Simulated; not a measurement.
**LiScS2 (R-3m), axial (c/a) deformation path**

The calculation used an electronic-structure code, DFT PBE, scalar-relativistic, plane waves, PAW. Settings: plane waves to 420 eV, k-mesh 9×9×9 (Γ-centred), Gaussian smearing 0.05 eV. No spin polarisation. Energies are free energies at this smearing, counted from the undisturbed cell; pressure is positive in compression.

Zero of the scan (as given, not relaxed at this level; it stands at 0.4 GPa, and it needn't be the usual structure):

```
CELL_PARAMETERS angstrom
1.84544 1.06547 6.04889
-1.84544 1.06547 6.04889
0.00000 -2.13093 6.04889
ATOMIC_POSITIONS crystal
Li 0.00000 0.00000 0.00000
Sc 0.50000 0.50000 0.50000
S 0.75278 0.75278 0.75278
S 0.24722 0.24722 0.24722
```

At fixed volume and fractional coordinates, lengths along (0.000, 0.000, 1.000) are scaled against those across it; ρ is that ratio over its starting value.

```csv
ρ,ΔE (meV/atom),pressure (GPa),gap on the mesh (eV)
0.800,132.1,-1.0,0.96
0.850,75.7,-0.6,1.08
0.920,22.3,-0.1,1.29
0.960,6.0,0.2,1.43
1.000,0.0,0.4,1.52
1.050,6.8,0.5,1.33
1.100,29.0,0.7,1.12
1.200,117.0,?,?
1.300,?,?,0.08
```

(1) Give the withheld values.

## Answers

(1) pressure (GPa) at ρ = 1.200: 0.8; gap on the mesh (eV) at ρ = 1.200: 0.63; ΔE (meV/atom) at ρ = 1.300: 259.5; pressure (GPa) at ρ = 1.300: 0.9.

Time and hardware: 9 of the runs behind this (PBE single point; inputs of 4 atoms) took 4.2 to 7.2 s of wall time each (median 5.7 s), on one thread (processor not recorded). Launch command: `dft run input.yaml --threads 1 --pin off --max-ram 1228MiB --backend cpu --events-out ev --progress --plain --runs-dir out`. The program was a development build.
